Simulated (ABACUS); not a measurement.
# BAs (F-43m) in ABACUS: further runs

Runs on BAs. Level: PBE. Tasks: equation of state.

Program: ABACUS 3.10.1. These are calculated values, not measurements. Logs are shortened: lines on timing, memory, paths and dates and some standing lists are left out, and cuts for length are marked.

## 1. The crystal as given

The structure is cubic, space group F-43m (No. 216). The conventional cell has a = 4.777 Å, b = 4.777 Å, c = 4.777 Å, α = 90.00°, β = 90.00°, γ = 90.00°. Around As (site symmetry -43m) lie 4 B at 2.07 Å. Around B (site symmetry -43m) lie 4 As at 2.07 Å.

## 2. Equation of state, PBE, 12.81 Å³/atom (volume scaled by 0.94)

INPUT

```
INPUT_PARAMETERS
suffix              BAs
calculation         scf
basis_type          lcao
pseudo_dir          ./
orbital_dir         ./
symmetry            1
dft_functional      pbe
ecutwfc             100
pseudo_rcut         10
nspin               1
nbands              13
ks_solver           genelpa
smearing_method     fd
smearing_sigma      0.00367493
scf_thr             1e-07
scf_nmax            100
mixing_type         broyden
mixing_beta         0.7
cal_force           1
cal_stress          1
out_mul             1
```

STRU

```
ATOMIC_SPECIES
As 74.9216 As.upf
B 10.8100 B.upf

NUMERICAL_ORBITAL
As_confined-atom_7au_1s1p1d.orb
B_confined-atom_7au_1s1p.orb

LATTICE_CONSTANT
1.8897261246

LATTICE_VECTORS
0.0000000000 2.3397414207 2.3397414207
2.3397414207 0.0000000000 2.3397414207
2.3397414207 2.3397414207 0.0000000000

ATOMIC_POSITIONS
Direct

As
0.0
1
0.7500000000 0.7500000000 0.7500000000 1 1 1

B
0.0
1
0.0000000000 0.0000000000 0.0000000000 1 1 1
```

KPT

```
K_POINTS
0
Gamma
10 10 10 0 0 0
```

Potentials or basis: PseudoDojo NC SR 0.4.1 PBE standard, SZ LCAO (the cutoffs set its grid).

Run with:

```sh
$ OMP_NUM_THREADS=1 mpirun -np 4 abacus > log
```

running log:

```text
ABACUS v3.10.1

               Atomic-orbital Based Ab-initio Computation at UStc

 ------------------------------------------------------------------------------------

 READING GENERAL INFORMATION
                           global_out_dir = OUT.BAs/
                           global_in_card = INPUT
                               pseudo_dir = ./
                              orbital_dir = ./
                                    DSIZE = 4
                                    GSIZE = 1

 READING UNITCELL INFORMATION
                                    ntype = 2
                  lattice constant (Bohr) = 1.88973
              lattice constant (Angstrom) = 1

 READING ATOM TYPE 1
                               atom label = As
                      L=0, number of zeta = 1
                      L=1, number of zeta = 1
                      L=2, number of zeta = 1
             number of atom for this type = 1

 READING ATOM TYPE 2
                               atom label = B
                      L=0, number of zeta = 1
                      L=1, number of zeta = 1
             number of atom for this type = 1

                        TOTAL ATOM NUMBER = 2
DIRECT COORDINATES
    atom                   x                   y                   z     mag                  vx                  vy                  vz
taud_As1            0.7500000000        0.7500000000        0.7500000000  0.0000        0.0000000000        0.0000000000        0.0000000000
taud_B1            0.0000000000        0.0000000000        0.0000000000  0.0000        0.0000000000        0.0000000000        0.0000000000

                          Volume (Bohr^3) = 172.874
                             Volume (A^3) = 25.6173

 Lattice vectors: (Cartesian coordinate: in unit of a_0)
                   +0            +2.33974            +2.33974
             +2.33974                  +0            +2.33974
             +2.33974            +2.33974                  +0
 Reciprocal vectors: (Cartesian coordinate: in unit of 2 pi/a_0)
            -0.213699           +0.213699           +0.213699
            +0.213699           -0.213699           +0.213699
            +0.213699           +0.213699           -0.213699
 The esolver type has been set to : ksdft_lcao

                PAO radial cut off (Bohr) = 10

 Read in pseudopotential file is As.upf
                     pseudopotential type = NC
          exchange-correlation functional = PBE
                 nonlocal core correction = 1
                        valence electrons = 15
                                     lmax = 2
                           number of zeta = 3
                     number of projectors = 6
                           L of projector = 0
                           L of projector = 0
                           L of projector = 1
                           L of projector = 1
                           L of projector = 2
                           L of projector = 2
                PAO radial cut off (Bohr) = 10

 Read in pseudopotential file is B.upf
                     pseudopotential type = NC
          exchange-correlation functional = PBE
                 nonlocal core correction = 1
                        valence electrons = 3
                                     lmax = 1
                           number of zeta = 2
                     number of projectors = 4
                           L of projector = 0
                           L of projector = 0
                           L of projector = 1
                           L of projector = 1
     initial pseudo atomic orbital number = 13

 SETUP THE ELECTRONS NUMBER
            electron number of element As = 15
      total electron number of element As = 15
             electron number of element B = 3
       total electron number of element B = 3
            AUTOSET number of electrons:  = 18
                           occupied bands = 9
                                   NLOCAL = 13
                                   NBANDS = 13
                                   NBANDS = 13
                                   NLOCAL = 13

%%%%%%%%%%%%%%%%%%%%%%%%%%%%%%%%%%%%%%%%%%%%%%%%%%%%%%%%%%%%%%%%%%%%%%%%%%%%%%%%%%%%%%%%%%%%%%%%%%%%%%%%%%
 Warning: the number of valence electrons in pseudopotential > 5 for As: [Ar] 3d10 4s2 4p3
 Pseudopotentials with additional electrons can yield (more) accurate outcomes, but may be less efficient.
 If you're confident that your chosen pseudopotential is appropriate, you can safely ignore this warning.
[... 94 lines left out ...]
                               nkstot_ibz = 47
K-POINTS REDUCTION ACCORDING TO SYMMETRY
     IBZ    DIRECT_X    DIRECT_Y    DIRECT_Z  WEIGHT  ibz2bz
       1  0.00000000  0.00000000  0.00000000  0.0010       0
       2  0.10000000  0.10000000  0.10000000  0.0080       1
       3  0.20000000  0.20000000  0.20000000  0.0080       2
       4  0.30000000  0.30000000  0.30000000  0.0080       3
       5  0.40000000  0.40000000  0.40000000  0.0080       4
       6  0.50000000  0.50000000  0.50000000  0.0040       5
[... 22 lines left out ...]
      29  0.50000000  0.50000000  0.10000000  0.0240      45
      30 -0.20000000  0.40000000  0.40000000  0.0120      46
[... 17 further k points ...]

                               nkstot now = 47
[... K-POINTS DIRECT COORDINATES: 47 rows ...]

           k-point number in this process = 47
       minimum distributed K point number = 47
[... stars of the k points ...]

[... K-POINTS CARTESIAN COORDINATES: 47 rows ...]

[... K-POINTS DIRECT COORDINATES: 47 rows ...]

 SETUP PLANE WAVES FOR WAVE FUNCTIONS
     energy cutoff for wavefunc (unit:Ry) = 100
              fft grid for wave functions = [ 40, 40, 40 ]
                    number of plane waves = 3839
                         number of sticks = 313

 PARALLEL PW FOR WAVE FUNCTIONS
     PROC   COLUMNS(POT)             PW
        1             78            959
        2             78            959
        3             79            963
        4             78            958
 --------------- sum -------------------
        4            313           3839

 SET NONLOCAL PSEUDOPOTENTIAL PROJECTORS
 SET NONLOCAL PSEUDOPOTENTIAL PROJECTORS
 max number of nonlocal projetors among all species is 6

 -------------------------------------------
 SELF-CONSISTENT
 -------------------------------------------

 SETUP SEARCHING RADIUS FOR PROGRAM TO SEARCH ADJACENT ATOMS
                  longest orb rcut (Bohr) = 7
   longest nonlocal projector rcut (Bohr) = 1.82
                     search radius (Bohr) = 17.6
              searching radius is (Bohr)) = 17.6
         searching radius unit is (Bohr)) = 1.89
                         PeriodicBoundary = 1
                        Radius(unit:lat0) = 9.34
                                   glayer = [ 5, 5, 5 ]
                             glayer_minus = [ 4, 4, 4 ]

Find the coordinate range of the input atom(unit:lat0).
                                  min_tau = [ -18.7, -18.7, -18.7 ]
                                  max_tau = [ 22.2, 22.2, 22.2 ]
                                BoxNumber = [ 9, 9, 9 ]

 SETUP EXTENDED REAL SPACE GRID FOR GRID INTEGRATION
                          real space grid = [ 40, 40, 40 ]
                 big cell numbers in grid = [ 8, 8, 8 ]
             meshcell numbers in big cell = [ 5, 5, 5 ]
                        extended fft grid = [ 11, 11, 11 ]
                dimension of extened grid = [ 31, 31, 31 ]
                            UnitCellTotal = 125
              Atom number in sub-FFT-grid = 2
    Local orbitals number in sub-FFT-grid = 13
                                ParaV.nnr = 3651
                                 init_chg = atomic

 LCAO ALGORITHM --------------- ION=   1  ELEC=   1--------------------------------

 Density error is 0.0628734044183
----------------------------------------------------------
     Energy           Rydberg                 eV
----------------------------------------------------------
 E_KohnSham     -217.8789349671      -2964.3949897245
 E_Harris       -219.5158525562      -2986.6663960916
 E_Fermi        1.0149893364         13.8096383844
----------------------------------------------------------
[... 58 lines left out ...]
 Density error is 7.23435426333e-08
----------------------------------------------------------
     Energy           Rydberg                 eV
----------------------------------------------------------
 E_KohnSham     -217.9053886495      -2964.7549105372
 E_KS(sigma->0) -217.9053886495      -2964.7549105372
 E_Harris       -217.9053882392      -2964.7549049555
 E_band         -14.7024433964       -200.0370047140
 E_one_elec     -97.1535812349       -1321.8422859005
 E_Hartree      58.7536502325        799.3844214607
 E_xc           -50.0200335239       -680.5574700761
 E_Ewald        -129.4854241231      -1761.7395760213
 E_entropy(-TS) -0.0000000000        -0.0000000000
 E_descf        0.0000000000         0.0000000000
 E_exx          0.0000000000         0.0000000000
 E_Fermi        1.0376926301         14.1185325420
----------------------------------------------------------

 charge density convergence is achieved
 final etot is -2964.7549105 eV
 EFERMI = 14.118532542 eV

 STATE ENERGY(eV) AND OCCUPATIONS    NSPIN == 1
 1/47 kpoint (Cartesian) = 0.0000 0.0000 0.0000 (722 pws)
       1       -24.3270     0.00200000
       2       -24.3270     0.00200000
       3       -24.3270     0.00200000
       4       -24.2849     0.00200000
       5       -24.2849     0.00200000
       6       -3.73425     0.00200000
       7        12.2918     0.00200000
       8        12.2918     0.00200000
       9        12.2918     0.00200000
      10        16.2657    4.47356e-22
      11        16.2657    4.47356e-22
      12        16.2657    4.47356e-22
      13        19.3625    5.65135e-49
[... 61 lines left out ...]
 6/47 kpoint (Cartesian) = 0.10685 0.10685 0.10685 (743 pws)
       1       -24.3221     0.00800000
       2       -24.3181     0.00800000
       3       -24.3181     0.00800000
       4       -24.2831     0.00800000
       5       -24.2831     0.00800000
       6      -0.704743     0.00800000
       7        3.15801     0.00800000
       8        10.2070     0.00800000
       9        10.2070     0.00800000
      10        17.4138    1.90994e-31
      11        19.2394    2.65595e-47
      12        19.2394    2.65595e-47
      13        26.8688        0.00000

[... levels at 41 further k points ...]

 correction force for each atom along direction 1 is 0.0327746
 correction force for each atom along direction 2 is 0.0123342
 correction force for each atom along direction 3 is 0.0248102
------------------------------------------------------------------------------------------
 TOTAL-FORCE (eV/Angstrom)
------------------------------------------------------------------------------------------
                       As1         0.0000000000         0.0000000000         0.0000000000
                        B1         0.0000000000         0.0000000000         0.0000000000
------------------------------------------------------------------------------------------

----------------------------------------------------------------
 TOTAL-STRESS (KBAR)
----------------------------------------------------------------
       230.6241946661         0.0000000000         0.0000000000
        -0.0000000000       230.6241946661        -0.0000000000
         0.0000000000         0.0000000000       230.6241946661
----------------------------------------------------------------
 TOTAL-PRESSURE: 230.624195 KBAR

 --------------------------------------------
 !FINAL_ETOT_IS -2964.7549105372477243 eV
 --------------------------------------------
```

It took 1.4 s on 4 MPI ranks of INTEL XEON PLATINUM 8581C at 2.10GHz (Emerald Rapids), shared host; peak memory 0.4 GiB.

These settings aren't checked as converged: the numbers below hold their error.

What came out:

```yaml
Free_energy: -2964.7549 eV
Pressure: 23.1 GPa
Band_gap_on_the_k_mesh: 3.05 eV, indirect (least direct gap 3.97 eV)
Mulliken_charges: As +0.48; B -0.48 e
```

Caveat: the atomic orbitals were generated for these runs and aren't a published set; Mulliken charges move with the basis; the basis of atomic orbitals isn't converged, which shifts pressures, moduli and gaps.

## 3. Equation of state, PBE, 13.08 Å³/atom (volume scaled by 0.96)

INPUT is that of step 2.

STRU: that of step 2 with these lines changed.

```diff
@@ -12,5 +12,5 @@
 LATTICE_VECTORS
-0.0000000000 2.3397414207 2.3397414207
-2.3397414207 0.0000000000 2.3397414207
-2.3397414207 2.3397414207 0.0000000000
+0.0000000000 2.3562190158 2.3562190158
+2.3562190158 0.0000000000 2.3562190158
+2.3562190158 2.3562190158 0.0000000000
```

KPT is that of step 2.

Potentials or basis: PseudoDojo NC SR 0.4.1 PBE standard, SZ LCAO (the cutoffs set its grid).

Run with:

```sh
$ OMP_NUM_THREADS=1 mpirun -np 4 abacus > log
```

Run time: 1.8 s. Hardware: 4 MPI ranks of INTEL XEON PLATINUM 8581C at 2.10GHz (Emerald Rapids), shared host; peak memory 0.4 GiB.

These settings aren't checked as converged: the numbers below hold their error.

Results:

```yaml
Free_energy: -2964.8262 eV
Pressure: 18.9 GPa
Band_gap_on_the_k_mesh: 3.03 eV, indirect (least direct gap 3.94 eV)
Mulliken_charges: As +0.47; B -0.47 e
```

Caveat: the atomic orbitals were generated for these runs and aren't a published set; Mulliken charges move with the basis; the basis of atomic orbitals isn't converged, which shifts pressures, moduli and gaps.

## 4. Equation of state, PBE, 13.35 Å³/atom (volume scaled by 0.98)

INPUT is that of step 3.

STRU: that of step 3 with these lines changed.

```diff
@@ -12,5 +12,5 @@
 LATTICE_VECTORS
-0.0000000000 2.3562190158 2.3562190158
-2.3562190158 0.0000000000 2.3562190158
-2.3562190158 2.3562190158 0.0000000000
+0.0000000000 2.3724693156 2.3724693156
+2.3724693156 0.0000000000 2.3724693156
+2.3724693156 2.3724693156 0.0000000000
```

KPT is that of step 3.

Run with:

```sh
$ OMP_NUM_THREADS=1 mpirun -np 4 abacus > log
```

It took 1.7 s on 4 MPI ranks of INTEL XEON PLATINUM 8581C at 2.10GHz (Emerald Rapids), shared host; peak memory 0.4 GiB.

The run converged, but some of its settings lie outside the range that counts as converged, so its numbers aren't taken as properties of the crystal.

What came out:

| Property | Result |
| --- | --- |
| Free energy | -2964.8836 eV |
| Pressure | 15.1 GPa |
| Band gap on the k mesh | 3.00 eV, indirect (least direct gap 3.90 eV) |
| Mulliken charges | As +0.46; B -0.46 e |

Caveat: the atomic orbitals were generated for these runs and aren't a published set; Mulliken charges move with the basis; the basis of atomic orbitals isn't converged, which shifts pressures, moduli and gaps.

## 5. Equation of state, PBE, 13.63 Å³/atom

INPUT is that of step 4.

STRU: that of step 4 with these lines changed.

```diff
@@ -12,5 +12,5 @@
 LATTICE_VECTORS
-0.0000000000 2.3724693156 2.3724693156
-2.3724693156 0.0000000000 2.3724693156
-2.3724693156 2.3724693156 0.0000000000
+0.0000000000 2.3885000000 2.3885000000
+2.3885000000 0.0000000000 2.3885000000
+2.3885000000 2.3885000000 0.0000000000
```

KPT is that of step 4.

Run with:

```sh
$ OMP_NUM_THREADS=1 mpirun -np 4 abacus > log
```

It took 1.7 s on 4 MPI ranks of INTEL XEON PLATINUM 8581C at 2.10GHz (Emerald Rapids), shared host; peak memory 0.4 GiB.

The run converged, but some of its settings lie outside the range that counts as converged, so its numbers aren't taken as properties of the crystal.

What came out:

```yaml
Free_energy: -2964.9290 eV
Pressure: 11.6 GPa
Band_gap_on_the_k_mesh: 2.98 eV, indirect (least direct gap 3.86 eV)
Mulliken_charges: As +0.44; B -0.44 e
```

Caveat: the atomic orbitals were generated for these runs and aren't a published set; Mulliken charges move with the basis; the basis of atomic orbitals isn't converged, which shifts pressures, moduli and gaps.

## 6. Equation of state, PBE, 13.90 Å³/atom (volume scaled by 1.02)

INPUT is that of step 5.

STRU: that of step 5 with these lines changed.

```diff
@@ -12,5 +12,5 @@
 LATTICE_VECTORS
-0.0000000000 2.3885000000 2.3885000000
-2.3885000000 0.0000000000 2.3885000000
-2.3885000000 2.3885000000 0.0000000000
+0.0000000000 2.4043183418 2.4043183418
+2.4043183418 0.0000000000 2.4043183418
+2.4043183418 2.4043183418 0.0000000000
```

KPT is that of step 5.

Potentials or basis: PseudoDojo NC SR 0.4.1 PBE standard, SZ LCAO (the cutoffs set its grid).

Run with:

```sh
$ OMP_NUM_THREADS=1 mpirun -np 4 abacus > log
```

Wall time 1.7 s (4 MPI ranks of INTEL XEON PLATINUM 8581C at 2.10GHz (Emerald Rapids), shared host); peak memory 0.4 GiB.

These settings aren't checked as converged: the numbers below hold their error.

Results:

```
Free energy            : -2964.9632 eV
Pressure               : 8.5 GPa
Band gap on the k mesh : 2.96 eV, indirect (least direct gap 3.83 eV)
Mulliken charges       : As +0.43; B -0.43 e
```

Caveat: the atomic orbitals were generated for these runs and aren't a published set; Mulliken charges move with the basis; the basis of atomic orbitals isn't converged, which shifts pressures, moduli and gaps.

## 7. Equation of state, PBE, 14.17 Å³/atom (volume scaled by 1.04)

INPUT is that of step 6.

STRU: that of step 6 with these lines changed.

```diff
@@ -12,5 +12,5 @@
 LATTICE_VECTORS
-0.0000000000 2.4043183418 2.4043183418
-2.4043183418 0.0000000000 2.4043183418
-2.4043183418 2.4043183418 0.0000000000
+0.0000000000 2.4199312360 2.4199312360
+2.4199312360 0.0000000000 2.4199312360
+2.4199312360 2.4199312360 0.0000000000
```

KPT is that of step 6.

Run with:

```sh
$ OMP_NUM_THREADS=1 mpirun -np 4 abacus > log
```

It took 1.6 s on 4 MPI ranks of INTEL XEON PLATINUM 8581C at 2.10GHz (Emerald Rapids), shared host; peak memory 0.4 GiB.

The run converged, but some of its settings lie outside the range that counts as converged, so its numbers aren't taken as properties of the crystal.

Results:

```
Free energy            : -2964.9870 eV
Pressure               : 5.7 GPa
Band gap on the k mesh : 2.93 eV, indirect (least direct gap 3.79 eV)
Mulliken charges       : As +0.42; B -0.42 e
```

Caveat: the atomic orbitals were generated for these runs and aren't a published set; Mulliken charges move with the basis; the basis of atomic orbitals isn't converged, which shifts pressures, moduli and gaps.

## 8. Equation of state, PBE, 14.44 Å³/atom (volume scaled by 1.06)

INPUT is that of step 7.

STRU: that of step 7 with these lines changed.

```diff
@@ -12,5 +12,5 @@
 LATTICE_VECTORS
-0.0000000000 2.4199312360 2.4199312360
-2.4199312360 0.0000000000 2.4199312360
-2.4199312360 2.4199312360 0.0000000000
+0.0000000000 2.4353452264 2.4353452264
+2.4353452264 0.0000000000 2.4353452264
+2.4353452264 2.4353452264 0.0000000000
```

KPT is that of step 7.

Run with:

```sh
$ OMP_NUM_THREADS=1 mpirun -np 4 abacus > log
```

Run time: 1.6 s. Hardware: 4 MPI ranks of INTEL XEON PLATINUM 8581C at 2.10GHz (Emerald Rapids), shared host; peak memory 0.4 GiB.

The run converged, but some of its settings lie outside the range that counts as converged, so its numbers aren't taken as properties of the crystal.

Results:

```
Free energy            : -2965.0020 eV
Pressure               : 3.1 GPa
Band gap on the k mesh : 2.91 eV, indirect (least direct gap 3.76 eV)
Mulliken charges       : As +0.41; B -0.41 e
```

Caveat: the atomic orbitals were generated for these runs and aren't a published set; Mulliken charges move with the basis; the basis of atomic orbitals isn't converged, which shifts pressures, moduli and gaps.

## 9. Equation of state, PBE

Potentials or basis: PseudoDojo NC SR 0.4.1 PBE standard, SZ LCAO (the cutoffs set its grid).

No new run: the results of the series are fitted here.

The run converged, but some of its settings lie outside the range that counts as converged, so its numbers aren't taken as properties of the crystal.

What came out:

```
Equilibrium volume : 14.81 Å³/atom (rough: see the caveat)
Bulk modulus       : 117 GPa (rough)
```

Caveat: the atomic orbitals were generated for these runs and aren't a published set; the minimum lies near or beyond the end of the volumes run; the basis of atomic orbitals isn't converged, which shifts pressures, moduli and gaps.
